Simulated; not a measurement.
Crystal: CaHBr.

```
CELL_PARAMETERS angstrom
3.85800 0.00000 0.00000
0.00000 3.85800 0.00000
0.00000 0.00000 7.91100
ATOMIC_POSITIONS crystal
Br 0.50000 0.00000 0.33000
Br 0.00000 0.50000 0.67000
Ca 0.50000 0.00000 0.86000
Ca 0.00000 0.50000 0.14000
H 0.50000 0.50000 0.00000
H 0.00000 0.00000 0.00000
```

Base run:

- Program: an electronic-structure code
- Functional: LDA
- Potentials or basis: built-in PAW
- Cutoff: 420 eV
- Density cutoff: 1680 eV
- k mesh: 7 × 7 × 4
- Occupations: fermi-dirac, width 0.05 eV
- Spin: no spin polarisation

Its results: band gap on the k mesh 3.55 eV, indirect (least direct gap 3.81 eV); pressure -2.6 GPa; largest force 1.115 eV/Å.

**Question.** The run is repeated on the same cell with these changes: functional from LDA to r2SCAN; cutoff from 420 eV to 500 eV; density cutoff from 1680 eV to 2000 eV. What comes out?

**Answer.** Band gap on the k mesh 4.36 eV, indirect (least direct gap 4.70 eV); pressure 0.7 GPa; largest force 1.247 eV/Å.

r2SCAN gives the wider gap, since meta-GGAs in the generalised Kohn-Sham scheme recover part of the derivative discontinuity.

Caveats: the k mesh misses the band edges, so the gap on the mesh is wider than the one along the path; the PAW data sets come from PBE, with cores solved anew for the run's functional, which leaves a small shift of forces and pressure; forces of over 1 eV/Å show positions far from the minimum, so gaps and moduli don't describe the material at rest.

Not every run made on this cell is shown here.

Wall time of the runs with 6 atoms in the input: LDA band structure, 28 s; r2SCAN band structure, 52 s. They ran on 2 threads of Intel Xeon at 2.5 GHz (Skylake/Cascade Lake). Launch command: `dft run input.yaml --threads 2 --pin off --max-ram 5632MiB --backend cpu --events-out ev --progress --plain --runs-dir out`. The times give a sense of scale, and aren't a controlled comparison. The hosts were shared with other jobs. The program was a development build.
